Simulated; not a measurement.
# BaAs2Ru2 (I4/mmm): reference runs

Reference runs on BaAs2Ru2: the cell as given and a disturbed copy.

Everything below comes from runs of the program. Logs are shortened: lines on timing, memory, paths and dates and some standing lists are left out, and cuts for length are marked.

### Step 1. The structure

Symmetry: I4/mmm, No. 139, tetragonal system. Conventional cell: a = 4.171 Å, b = 4.171 Å, c = 12.425 Å, α = 90.00°, β = 90.00°, γ = 90.00°. Ba (site symmetry 4/mmm) is surrounded by 8 As at 3.50 Å and 8 Ru at 3.74 Å. Ru (site symmetry -4m2) is surrounded by 4 As at 2.42 Å. As (site symmetry 4mm) is surrounded by 4 Ru at 2.42 Å.

The cell is a database's computed one.

### Step 2. Single point, PBEsol

The input, input.yaml:

```yaml
crystal:
  lattice:
    - [-2.0856048413, 2.0856048413, 6.2124597899]
    - [2.0856048413, -2.0856048413, 6.2124597899]
    - [2.0856048413, 2.0856048413, -6.2124597899]
  atoms:
    - { symbol: Ba, position: [0.0, 0.0, 0.0] }
    - { symbol: Ru, position: [0.25, 0.75, 0.5] }
    - { symbol: Ru, position: [0.75, 0.25, 0.5] }
    - { symbol: As, position: [0.34863274, 0.34863274, 0.0] }
    - { symbol: As, position: [0.65136726, 0.65136726, 0.0] }
hamiltonian:
  xc: pbesol
  pseudopotentials: { kind: paw }
kpoints:
  mp_grid: { grid: [9, 9, 9] }
scf:
  occupations: { method: fermi_dirac, width: 0.05 }
output:
  forces: true
  stress: true
  eigenvalues: true
```

Potentials or basis: built-in PAW.

Command:

```
$ dft run input.yaml --threads 2 --pin off --max-ram 5632MiB --backend cpu --events-out ev --progress --plain --runs-dir out
```

Standard output:

```text
Warning: RAYON_NUM_THREADS=2 ignored (pool sized by the plan → 2); use --threads N
basis.fft_grid_basis auto: the FFT boxes are laid along the combinations [[1, 0, 1], [0, 1, 1], [0, 0, 1]] of the cell's own vectors, 4.171, 4.171 and 6.877 Å long. The dense box has 30×30×48 points. Along the cell's own vectors, as sized, it would have 48×48×48, 2.56 times as many. Of the 16 symmetry operations that the crystal satisfies within crystal.symmetry.tolerance (time reversal apart; of a slab, those that keep its plane) the dense box along the cell's own vectors carries 16, and the one as laid loses 12 of those. basis.fft_grid_basis: typed keeps the cell's own vectors: state it where this run's energies or levels are differenced outside the engine with another run's, or held beside a run that keeps those vectors.
Engine: dft, aarch64-unknown-linux-gnu
Pseudopotentials: kind: paw
Pseudopotential: Ba, paw, valence charge 10, recommended cutoff 420 eV (normal), Ba.paw
Pseudopotential: Ru, paw, valence charge 16, recommended cutoff 420 eV (normal), Ru.paw
Pseudopotential: As, paw, valence charge 15, recommended cutoff 420 eV (normal), As.paw
Functional definition: PBEsol
  exchange = pbesol_x
  correlation = pbesol_c
Crystal: 5 atoms, lattice volume = 108.091 Å³
Basis set: ecut = 420 eV, 2097 PW (Γ), FFT grids on a1+a3, a2+a3, a3, exchange–correlation on 60×60×96 points (8 copies of the dense FFT grid, shifted against one another)
Bands: 44, of which v1, the nominal top of the filled ones, is band 36 counted from 1 (35 counted from 0)
Symmetry: 16 space group operations
Space group: I4/mmm (ITA 139), of the structure as read, at distance tolerance 4.8e-5 Å
k-points: 75 of 729
Non-local potential: Ba, projectors of the file, l = 0: 3, l = 1: 2, l = 2: 2, l = 3: 2
Non-local potential: Ru, projectors of the file, l = 0: 3, l = 1: 2, l = 2: 2, l = 3: 1
Non-local potential: As, projectors of the file, l = 0: 2, l = 1: 2, l = 2: 3, l = 3: 1
PAW form: soft (Blöchl's): semilocal exchange-correlation on the pseudo side does not see the compensation charge
PAW frozen core: Ba, regenerated for the run's functional, and the local potential with it (the file was generated under x = pbe(κ = 0.804, μ = 0.2195149727645171), c = pbe(β = 0.06672455060314922))
PAW frozen core: Ru, regenerated for the run's functional, and the local potential with it (the file was generated under x = pbe(κ = 0.804, μ = 0.2195149727645171), c = pbe(β = 0.06672455060314922))
PAW frozen core: As, regenerated for the run's functional, and the local potential with it (the file was generated under x = pbe(κ = 0.804, μ = 0.2195149727645171), c = pbe(β = 0.06672455060314922))
PAW one-centre angular grid: Ba, 194 points (default); XC on 64 Gauss nodes
PAW one-centre angular grid: Ru, 590 points (default); XC on 64 Gauss nodes
PAW one-centre angular grid: As, 590 points (default); XC on 64 Gauss nodes
Initial density: superposition of atomic densities (neutral atoms: chi_scale 0, normalization atom), corrected by the library's trained network
Initial wavefunctions: pseudopotential atomic-orbital guess
Functional: x = pbesol(κ = 0.804, μ = 0.12345679012345678), c = pbesol(β = 0.046)
SCF iter   1: F=—  HF=-27125.116958 eV  |F-HF|=—  |Δ(HF+E_count)|=         —  Δρ=4.89e-3  dr2=3.09e-2  ethr=1.77e-3  ⟨swp⟩=7.9  Hψ=13749  notcnv=0  defer=14
preconditioner: auto → Kerker (q_TF=auto, 2.550 Å⁻¹)  [metal: Δε(μ)=0.005 eV  Ē_g=8.356 eV  σ=0.050 eV  W_gap=0.02  n_scr=32 (ndim 8)  ℏωp=20.8 eV  f_vac=0.000  D(μ)=1.76/eV (n_scr^D=10)]
SCF iter   2: F=—  HF=-27125.111456 eV  |F-HF|=—  |Δ(HF+E_count)|=   5.50e-3  Δρ=2.87e-3  dr2=1.17e-2  ethr=4.30e-5  ⟨swp⟩=2.5  Hψ=6579  notcnv=0  defer=41
SCF iter   3: F=—  HF=-27125.108723 eV  |F-HF|=—  |Δ(HF+E_count)|=   2.73e-3  Δρ=1.13e-3  dr2=4.26e-3  ethr=1.62e-5  ⟨swp⟩=2.0  Hψ=4606  notcnv=0  defer=41
SCF iter   4: F=—  HF=-27125.108324 eV  |F-HF|=—  |Δ(HF+E_count)|=   3.99e-4  Δρ=6.72e-4  dr2=2.03e-3  ethr=5.92e-6  ⟨swp⟩=1.0  Hψ=3184  notcnv=0  defer=41
SCF iter   5: F=—  HF=-27125.108016 eV  |F-HF|=—  |Δ(HF+E_count)|=   3.08e-4  Δρ=1.95e-4  dr2=7.25e-5  ethr=2.82e-6  ⟨swp⟩=2.0  Hψ=3939  notcnv=0  defer=41
SCF iter   6: F=—  HF=-27125.107965 eV  |F-HF|=—  |Δ(HF+E_count)|=   5.11e-5  Δρ=1.31e-4  dr2=4.48e-5  ethr=1.01e-7  ⟨swp⟩=2.0  Hψ=5861  notcnv=0  defer=42
SCF iter   7: F=—  HF=-27125.107971 eV  |F-HF|=—  |Δ(HF+E_count)|=   5.98e-6  Δρ=1.97e-5  dr2=8.14e-7  ethr=6.23e-8  ⟨swp⟩=2.0  Hψ=3969  notcnv=0  defer=42
SCF iter   8: F=—  HF=-27125.107971 eV  |F-HF|=—  |Δ(HF+E_count)|=  8.62e-10  Δρ=9.29e-6  dr2=2.42e-7  ethr=1.13e-9  ⟨swp⟩=2.1  Hψ=5810  notcnv=0  defer=42
SCF iter   9: F=-27125.107971 eV  HF=-27125.107971 eV  |F-HF|=1.74e-8  |Δ(HF+E_count)|=   2.80e-8  Δρ=2.78e-6  dr2=2.28e-8  ethr=1.39e-10  ⟨swp⟩=9.5  Hψ=14686  notcnv=0
SCF 1 converged in 9 iterations: F = -27125.107971 eV  dr2 = 2.28e-8
SCF converged after 9 iterations
Free energy (F): -27125.107971 eV
Harris-Foulkes:  -27125.107971 eV  (|F-HF|=1.74e-8)
Internal energy: -27125.093639 eV  (E = F + TS)
E sigma→0 (E₀):  -27125.100805 eV
Entropy (-TS):   -0.014332 eV (-2.866 meV/atom)
Fermi energy:    13.541313 eV
--- Per-component energies (eV) ---
  E_band       = -781.271190
  E_kinetic    = 1411.086895
  E_local      = -9303.880986  (includes V_loc(G=0)·N_el)
  E_nonlocal   = -581.565327
  E_hartree    = 4247.012529
  E_xc         = -704.514841
  E_vxc        = -773.376129  (∫ρ·V_xc dr)
  E_paw        = -15530.524167  (= ΣΔE_a)
  E_vpaw       = -27.547646  (= ΣTr[D̂ρ^β])
  E_aug_tail   = -0.000392  (compensation charges beyond the density's cutoff)
  E_ewald      = -6665.298233
  E_core_change = 2.590882  (= ΣΔE_core)
  E_smearing   = -0.014332  (= −TS)
  E_closure    = 0.000000  (closes the sum)
  Σ components = -27125.107971   (vs F -27125.107971, Δ=0.00e0)
--- Forces (eV/Å), atoms counted from 1 ---
  atom   1  Ba     0.00000000    -0.00000000    -0.00000000
  atom   2  Ru     0.00000000    -0.00000000    -0.00000000
  atom   3  Ru    -0.00000000     0.00000000     0.00000000
  atom   4  As     0.00000000    -0.00000000     0.06001532
  atom   5  As    -0.00000000    -0.00000000    -0.06001532
  max |Σ_I F_I| component: 1.39e-17 eV/Å
--- Stress (GPa, compression-positive) ---
       -3.012849       0.000000       0.000000
        0.000000      -3.012849      -0.000000
        0.000000      -0.000000      -3.023440
  P = ⅓ Tr σ = -3.0164 GPa (-30.164 kbar)
--- Band table (eV; the first three rows and the last of 75) ---
  k-point 0: bands = ["-58.6627", "-58.6242", "-28.9088", "-28.9088", "-28.6940", "-28.6940", "-28.6171", "-28.5681", "-22.0771", "-22.0701", "-22.0701", "-22.0677", "-22.0661", "-22.0661", "-22.0624", "-22.0608", "-22.0606", "-22.0574", "-14.4949", "0.1412", "0.4192", "0.4192", "1.2452", "2.5702", "8.0685", "9.1146", "9.1146", "9.2653", "9.7674", "10.5641", "10.5641", "12.4188", "12.5758", "13.3222", "13.4571", "13.4571", "13.9601", "14.7043", "15.7000", "16.6473", "16.6473", "16.9975", "17.8445", "18.1815"]
  k-point 1: bands = ["-58.6604", "-58.6264", "-28.9123", "-28.8816", "-28.7229", "-28.6916", "-28.6138", "-28.5705", "-22.0770", "-22.0710", "-22.0707", "-22.0678", "-22.0672", "-22.0666", "-22.0622", "-22.0608", "-22.0604", "-22.0576", "-14.4863", "0.1861", "0.2491", "0.3642", "1.5102", "2.5517", "8.2839", "8.8666", "9.2491", "9.3087", "9.9834", "10.1867", "10.6697", "12.3394", "12.6298", "13.0496", "13.1493", "13.1809", "14.0869", "14.7840", "15.3823", "16.4082", "16.9014", "17.0148", "18.0015", "18.0352"]
  k-point 2: bands = ["-58.6546", "-58.6320", "-28.9209", "-28.8123", "-28.7957", "-28.6854", "-28.6055", "-28.5767", "-22.0767", "-22.0732", "-22.0719", "-22.0696", "-22.0683", "-22.0678", "-22.0617", "-22.0607", "-22.0603", "-22.0581", "-14.4648", "0.0358", "0.2289", "0.2904", "1.9605", "2.5254", "8.1574", "9.1639", "9.3047", "9.5544", "9.6003", "10.4197", "10.7316", "12.0223", "12.4645", "12.5540", "12.6394", "12.7460", "14.3006", "14.8196", "14.9053", "16.2811", "16.9058", "17.3785", "17.4244", "18.1806"]
  k-point 74: bands = ["-58.6615", "-58.6253", "-28.9030", "-28.9025", "-28.7011", "-28.7006", "-28.6154", "-28.5693", "-22.0771", "-22.0706", "-22.0697", "-22.0678", "-22.0671", "-22.0666", "-22.0622", "-22.0605", "-22.0595", "-22.0588", "-14.4897", "-0.0821", "0.3183", "0.4307", "2.0043", "2.2076", "8.2441", "8.7944", "8.9902", "9.3476", "9.8773", "10.4258", "10.5211", "12.0279", "13.0578", "13.1843", "13.5824", "13.9565", "14.0017", "14.8556", "15.2345", "16.2888", "16.8108", "17.5278", "17.7054", "17.8919"]
```

Wall time 10 s (2 threads of Arm Neoverse V2, shared host); peak memory 0.57 GiB.

What came out:

* Free energy: -27125.1080 eV
* Pressure: -3.0 GPa
* Largest force: 0.060 eV/Å
* Band gap on the k mesh: none (metal or under the smearing width)

Forces on the atoms (eV/Å):
```
Ba   0.000  0.000  0.000
Ru   0.000  0.000  0.000
Ru   0.000  0.000  0.000
As   0.000  0.000  0.060
As   0.000  0.000 -0.060
```

Levels at points of the mesh, in eV from the Fermi level:
```csv
k point,band 33,band 34,band 35,band 36,band 37,band 38,band 39,band 40
"(0.00, 0.00, 0.00)",-0.97,-0.22,-0.08,-0.08,0.42,1.16,2.16,3.11
```

Caveat: the PAW data sets come from PBE, with cores solved anew for the run's functional, which leaves a small shift of forces and pressure.

### Step 3. Single point, PBEsol (atoms moved at random, drawn with an rms of 0.05 Å)

The input, input.yaml:

```yaml
crystal:
  lattice:
    - [-2.0856048413, 2.0856048413, 6.2124597899]
    - [2.0856048413, -2.0856048413, 6.2124597899]
    - [2.0856048413, 2.0856048413, -6.2124597899]
  atoms:
    - { symbol: Ba, position: [0.003113, -0.005661, -0.001625] }
    - { symbol: Ru, position: [0.259159, 0.748975, 0.51187] }
    - { symbol: Ru, position: [0.740587, 0.245185, 0.492567] }
    - { symbol: As, position: [0.354507, 0.358508, 0.009869] }
    - { symbol: As, position: [0.644158, 0.642452, -0.008879] }
hamiltonian:
  xc: pbesol
  pseudopotentials: { kind: paw }
kpoints:
  mp_grid: { grid: [9, 9, 9] }
scf:
  occupations: { method: fermi_dirac, width: 0.05 }
output:
  forces: true
  stress: true
  eigenvalues: true
  write_density: true
  write_potential: true
  elf: true
  volumetric_format: npy
```

Potentials or basis: built-in PAW.

Command:

```
$ dft run input.yaml --threads 2 --pin off --max-ram 5632MiB --backend cpu --events-out ev --progress --plain --runs-dir out
```

Standard output:

```text
Warning: RAYON_NUM_THREADS=2 ignored (pool sized by the plan → 2); use --threads N
Engine: dft, aarch64-unknown-linux-gnu
Pseudopotentials: kind: paw
Pseudopotential: Ba, paw, valence charge 10, recommended cutoff 420 eV (normal), Ba.paw
Pseudopotential: Ru, paw, valence charge 16, recommended cutoff 420 eV (normal), Ru.paw
Pseudopotential: As, paw, valence charge 15, recommended cutoff 420 eV (normal), As.paw
Functional definition: PBEsol
  exchange = pbesol_x
  correlation = pbesol_c
Crystal: 5 atoms, lattice volume = 108.091 Å³
Basis set: ecut = 420 eV, 2097 PW (Γ), exchange–correlation on 96×96×96 points (8 copies of the dense FFT grid, shifted against one another)
[... 48 lines left out ...]
  E_core_change = 2.590882  (= ΣΔE_core)
  E_smearing   = -0.015402  (= −TS)
  E_closure    = -0.000000  (closes the sum)
  Σ components = -27125.041399   (vs F -27125.041399, Δ=0.00e0)
--- Forces (eV/Å), atoms counted from 1 ---
  atom   1  Ba     0.04664493    -0.02770121    -0.04763701
  atom   2  Ru     0.13502995    -0.86254881     0.21687207
  atom   3  Ru    -0.08335288     0.59055332     0.37592812
  atom   4  As    -0.29140414    -0.25346348    -0.71420790
  atom   5  As     0.19308012     0.55315935     0.16905061
  max |Σ_I F_I| component: 5.89e-6 eV/Å
--- Stress (GPa, compression-positive) ---
       -4.072257       0.001183      -0.717020
        0.001183      -4.388309      -1.419340
       -0.717020      -1.419339      -4.196032
  P = ⅓ Tr σ = -4.2189 GPa (-42.189 kbar)
--- Band table (eV; the first three rows and the last of 365) ---
  k-point 0: bands = ["-58.6657", "-58.6267", "-28.9004", "-28.8902", "-28.6855", "-28.6765", "-28.6277", "-28.5821", "-22.0845", "-22.0797", "-22.0779", "-22.0736", "-22.0728", "-22.0709", "-22.0697", "-22.0675", "-22.0621", "-22.0615", "-14.4815", "0.1385", "0.4223", "0.4235", "1.3111", "2.6545", "8.0418", "9.1451", "9.1779", "9.3280", "9.8372", "10.6248", "10.6437", "12.4073", "12.4743", "13.3450", "13.4674", "13.4888", "13.9259", "14.7228", "15.6878", "16.4549", "16.5031", "16.8397", "17.8534", "18.1308"]
  k-point 1: bands = ["-58.6635", "-58.6289", "-28.8986", "-28.8695", "-28.7093", "-28.6758", "-28.6263", "-28.5845", "-22.0844", "-22.0802", "-22.0783", "-22.0739", "-22.0733", "-22.0714", "-22.0698", "-22.0675", "-22.0621", "-22.0615", "-14.4728", "0.1837", "0.2477", "0.3674", "1.5796", "2.6286", "8.2702", "8.9060", "9.2857", "9.3853", "10.0460", "10.2516", "10.7364", "12.3405", "12.5220", "13.0748", "13.1765", "13.2316", "14.0381", "14.7792", "15.2886", "16.3438", "16.7567", "16.8901", "17.9824", "18.0509"]
  k-point 2: bands = ["-58.6578", "-58.6345", "-28.9070", "-28.8150", "-28.7661", "-28.6695", "-28.6196", "-28.5906", "-22.0843", "-22.0815", "-22.0792", "-22.0756", "-22.0742", "-22.0725", "-22.0699", "-22.0676", "-22.0624", "-22.0614", "-14.4510", "0.0240", "0.2304", "0.2950", "2.0242", "2.5863", "8.2134", "9.1313", "9.3458", "9.6316", "9.6919", "10.4709", "10.7821", "12.0369", "12.3395", "12.6041", "12.6702", "12.7983", "14.2250", "14.7035", "14.9283", "16.1991", "16.8761", "17.2834", "17.4205", "18.2883"]
  k-point 364: bands = ["-58.6541", "-58.6380", "-28.9074", "-28.8254", "-28.7537", "-28.6760", "-28.6122", "-28.5950", "-22.0846", "-22.0824", "-22.0793", "-22.0771", "-22.0745", "-22.0725", "-22.0701", "-22.0675", "-22.0625", "-22.0613", "-14.4385", "-0.1059", "0.2276", "0.3390", "2.2330", "2.5418", "8.1950", "8.9768", "9.4713", "9.7854", "9.8941", "10.5446", "10.7822", "11.6866", "12.0099", "12.3940", "12.5187", "12.7485", "14.1862", "14.7589", "14.9665", "15.3409", "17.0312", "17.4224", "17.6680", "18.1832"]
```

It took 2.2 min on 2 threads of Arm Neoverse V2, shared host; peak memory 1.3 GiB.

What came out:

```
Free energy            : -27125.0414 eV
Pressure               : -4.2 GPa
Largest force          : 0.900 eV/Å
Band gap on the k mesh : none (metal or under the smearing width)
```

Forces on the atoms (eV/Å):
```
Ba   0.047 -0.028 -0.048
Ru   0.135 -0.863  0.217
Ru  -0.083  0.591  0.376
As  -0.291 -0.253 -0.714
As   0.193  0.553  0.169
```

Stress tensor (GPa, compression positive):
```
-4.07  0.00 -0.72
 0.00 -4.39 -1.42
-0.72 -1.42 -4.20
```

Levels at points of the mesh, in eV from the Fermi level:
```tsv
k point	band 34	band 35	band 36	band 37	band 38	band 39
(0.00, 0.00, 0.00)	-0.16	-0.04	-0.02	0.42	1.21	2.18
```

Caveat: the PAW data sets come from PBE, with cores solved anew for the run's functional, which leaves a small shift of forces and pressure. Spin-orbit coupling is left out, which matters for the levels of Ba.
